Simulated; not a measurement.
ZnO with Ga replacing Zn — gradients around a point defect

Defect: Ga replacing Zn, cell charge +1, 32 atoms; a supercell of ZnO (wurtzite type, P6_3mc) built from a structure deposited in the COD, with the ions relaxed around the defect (PBE).

Space group P3m1 (No. 156); a = 6.4986, c = 10.4114 Å, γ = 120.00°.

| site | Wyckoff | site symmetry | x | y | z |
| --- | --- | --- | --- | --- | --- |
| Ga | 1a | 3m. | 0.0000 | 0.0000 | 0.2494 |
| Zn2 | 1a | 3m. | 0.0000 | 0.0000 | 0.7502 |
| Zn3 | 3d | .m. | 0.9953 | 0.4977 | 0.2507 |
| Zn4 | 3d | .m. | 0.0003 | 0.5001 | 0.7497 |
| Zn9 | 3d | .m. | 0.1667 | 0.8333 | 0.9959 |
| Zn10 | 3d | .m. | 0.1683 | 0.8317 | 0.5011 |
| Zn15 | 1c | 3m. | 0.6667 | 0.3333 | 0.9966 |
| Zn16 | 1c | 3m. | 0.6667 | 0.3333 | 0.5022 |
| O17 | 3d | .m. | 0.1596 | 0.8404 | 0.1929 |
| O18 | 3d | .m. | 0.1661 | 0.8339 | 0.6896 |
| O23 | 1c | 3m. | 0.6667 | 0.3333 | 0.1880 |
| O24 | 1c | 3m. | 0.6667 | 0.3333 | 0.6915 |
| O25 | 1a | 3m. | 0.0000 | 0.0000 | 0.4300 |
| O26 | 1a | 3m. | 0.0000 | 0.0000 | 0.9419 |
| O27 | 3d | .m. | 0.9997 | 0.4998 | 0.4390 |
| O28 | 3d | .m. | 0.0013 | 0.5007 | 0.9417 |

One atom of each set is listed.

All values are calculated (DFT, PBE, plane waves and PAW, scalar-relativistic, 420 eV cutoff, Γ-centred 3×3×2 k-points, Fermi–Dirac smearing 0.01 eV, cell charge +1), not measured.

C_Q = eQV_zz/h, which is 24.18 MHz for Q = 1 b and V_zz = 10²¹ V/m²; η = (V_xx − V_yy)/V_zz.

Moments used: Q(69Ga) = 171.0 mb; Q(17O) = -25.58 mb; Q(67Zn) = 122.0 mb.

The last gradient column comes from a run on the pure host: its own cell of 4 atoms at the same lattice, PBE, 12×12×7 k-points, ions relaxed with PBE. Small differences can come from the two k-meshes. Its pressure is 5 GPa.

(1) What gradients do the nuclei at and around the defect feel?

## Answers

(1) The run is not spin-polarised.

```
site  atoms alike  distance (Å)  to the next image (Å)  V_zz (10²¹ V/m²)     η  C_Q (MHz)  V_zz (η) in the pure host
  Ga            1          0.00                   6.50             -0.14  0.00     -0.565             Zn 0.52 (0.00)
 O25            1          1.88                   6.77              3.47  0.00      -2.15               -0.27 (0.00)
 O17            3          1.89                   5.06              3.85  0.35      -2.38               -0.27 (0.00)
 O26            1          3.20                   7.21             -0.32  0.00      0.199               -0.27 (0.00)
Zn10            3          3.23                   5.60              2.46  0.10       7.25                0.52 (0.00)
 Zn9            3          3.24                   5.62              4.06  0.02       12.0                0.52 (0.00)
 O24            1          5.94                   5.94             0.016  0.00     -0.010               -0.27 (0.00)
 Zn4            3          6.13                   6.13              1.09  0.23       3.22                0.52 (0.00)
```

The nearest sites are listed, then the nearest (where missing) and the farthest of each element: 8 of 16 sites, with |V_zz| up to 2.73 on the others.

Against the pure host, among the host's own atoms, the gradient tensor moves most on O25 at 1.88 Å, by 3.74 along its most changed direction (V_zz from -0.27 to 3.47); on Zn4, the farthest listed (6.13 Å), it moves by 0.57. On O17 and Zn10 the largest value lies along another axis than in the host, so the two V_zz can't be compared directly. On O25 the defect's part outweighs the host's, and V_zz turns sign along the same axis.

The impurity has 4 O at 1.88–1.89 Å.

The defect repeats with the cell of 32 atoms, so it feels its images. O24 and Zn4 lie about as near to a second image as to the first, so V_zz and η there (zeros too) aren't those beside a lone defect. The relaxation keeps the site symmetry 3m of the start, so the impurity can move only along its axis; a start off the site could end lower. A uniform background compensates the cell's charge. With a gap of 0.7 eV on this mesh, small gradients can still move by 0.1 × 10²¹ V/m² or more as the k-mesh gets denser.

Timing: of two timed runs behind this (inputs of 4 to 32 atoms), the shorter needed 39 s of wall time and the longer 3.9 min, on one thread of Arm Neoverse N1 or Arm Neoverse V1. Launch command: `dft run input.yaml --threads 1 --pin off --max-ram 3072MiB --backend cpu --events-out ev --progress --plain --runs-dir out`. The machines were shared, and the program was a development build.
